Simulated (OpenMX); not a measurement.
Crystal: NbRh.

```xyz
2
Lattice="2.8420 0.0000 0.0000 0.0000 2.8420 0.0000 0.0000 0.0000 3.8090" Properties=species:S:1:pos:R:3 pbc="T T T"
Rh    1.4210    1.4210    1.9045
Nb    0.0000    0.0000    0.0000
```

Base run:

* Program: OpenMX 3.8.5
* Functional: PBE
* Potentials or basis: OpenMX 2013 PBE set, Rh7.0-s3p2d2, Nb7.0-s3p2d2, grid cutoff 400 Ry
* k mesh: 7 × 7 × 5
* Occupations: fermi-dirac, width 0.05 eV
* Spin: no spin polarisation

Its results: band gap on the k mesh none (metal or under the smearing width); pressure 12.4 GPa; largest force 0.004 eV/Å.

**Question.** The run is repeated on the same cell with these changes: dispersion from none to D3. What comes out?

**Answer.** Band gap on the k mesh none (metal or under the smearing width); pressure 4.8 GPa; largest force 0.004 eV/Å.

Dispersion adds attraction, which lowers the pressure at fixed volume and, as a term added to the energy, leaves the levels alone.

Caveats: the basis of atomic orbitals isn't converged, which shifts pressures, moduli and gaps; pairwise dispersion overbinds metals, which lowers pressure and volume (some runs).

Wall times with 2 atoms in the input: PBE single point, 83 s; PBE+D3 single point, 84 s. They ran on one thread of Arm Neoverse V2. The times give a sense of scale, and aren't a controlled comparison. The hosts were shared with other jobs.
